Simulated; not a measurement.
A run on TiO that went wrong

Someone meant to compute TiO with PBEsol, plane waves and PAW and wrote this input.

```yaml
crystal:
  lattice:
    - [2.8516080131, 0.0, 0.0]
    - [-1.4258040066, 2.469564981, 0.0]
    - [0.0, 0.0, 5.567503]
  atoms:
    - { symbol: Ti, position: [0.3333333333, 0.6666666667, 0.25] }
    - { symbol: Ti, position: [0.6666666667, 0.3333333333, 0.75] }
    - { symbol: O, position: [0.0, 0.0, 0.0] }
    - { symbol: O, position: [0.0, 0.0, 0.5] }
basis:
  ecutwfc: 420
kpoints:
  mp_grid: { grid: [18, 18, 8] }
hamiltonian:
  xc: pbesol
scf:
  occupations: { method: gaussian, width: 0.1 }
  max_iter: 12
  convergence: { dr2_threshold: "1e-19 eV" }
output:
  forces: true
  stress: true
  eigenvalues: true
```

Command:

```bash
dft run input.yaml --threads 1 --pin off --max-ram 2560MiB --backend cpu --events-out ev --progress --plain --runs-dir out
```

From the log (HF is the Harris–Foulkes energy, dr2 the density residual in eV):

```text
Pseudopotential: Ti, paw, valence charge 12, recommended cutoff 420 eV (normal)
Pseudopotential: O, paw, valence charge 6, recommended cutoff 420 eV (normal)
Crystal: 4 atoms, lattice volume = 39.208 Å³
Basis set: ecut = 420 eV, 799 PW (Γ), exchange–correlation on 40×40×80 points (8 copies of the dense FFT grid, shifted against one another)
Bands: 22, of which v1, the nominal top of the filled ones, is band 18 counted from 1 (17 counted from 0)
Symmetry: 24 space group operations
Space group: P63/mmc (ITA 194), of the structure as read, at distance tolerance 3.4e-5 Å
k-points: 185 of 2592
PAW frozen core: Ti, regenerated for the run's functional, and the local potential with it (the file was generated under x = pbe(κ = 0.804, μ = 0.2195), c = pbe(β = 0.0667))
PAW frozen core: O, regenerated for the run's functional, and the local potential with it (the file was generated under x = pbe(κ = 0.804, μ = 0.2195), c = pbe(β = 0.0667))
Initial density: superposition of atomic densities, corrected by the library's trained network
SCF iter   1: HF=-6074.676326 eV  Δρ=2.09e-2  dr2=1.17e-1
SCF iter   2: HF=-6074.648722 eV  Δρ=8.15e-3  dr2=1.42e-2
SCF iter   3: HF=-6074.646319 eV  Δρ=3.50e-3  dr2=3.39e-3
SCF iter   4: HF=-6074.645615 eV  Δρ=9.73e-4  dr2=2.90e-4
   ...
SCF iter  10: HF=-6074.645492 eV  Δρ=7.65e-8  dr2=2.70e-12
SCF iter  11: HF=-6074.645492 eV  Δρ=2.62e-8  dr2=3.04e-13
SCF iter  12: HF=-6074.645492 eV  Δρ=9.20e-9  dr2=2.59e-14
Error: did not converge after 12 iterations: dr2 = 2.59e-14 (threshold 1.00e-19), under the density mixer `msr1`, which `scf.mixing.algorithm: auto` chose by the deck's other keys (type `scf.mixing.algorithm: msr1` to keep it); raise `scf.max_iter`, which need not help a stalled SCF …
```

**Question.** Which fault does the input hold?
A. One k-point for a metal
B. A charge on a gapped cell under fixed occupations
C. A smearing that washes the moments out
D. No spin polarisation on a magnet
E. An SCF threshold too tight for the iterations allowed

**Answer.** E. The residual can't fall so far within the iterations allowed. The cure is the default threshold.

Fix:

```diff
 scf:
-  max_iter: 12
-  convergence: { dr2_threshold: "1e-19 eV" }
```

Result of the mended run: a pressure of -10.00 GPa, no gap.

The mended run took 15 s on 1 thread of Intel(R) Xeon(R) Platinum 8259CL CPU @ 2.50GHz (Skylake/Cascade Lake) (shared host), peak memory 0.46 GiB.

This form isn't the usual stable structure of the compound.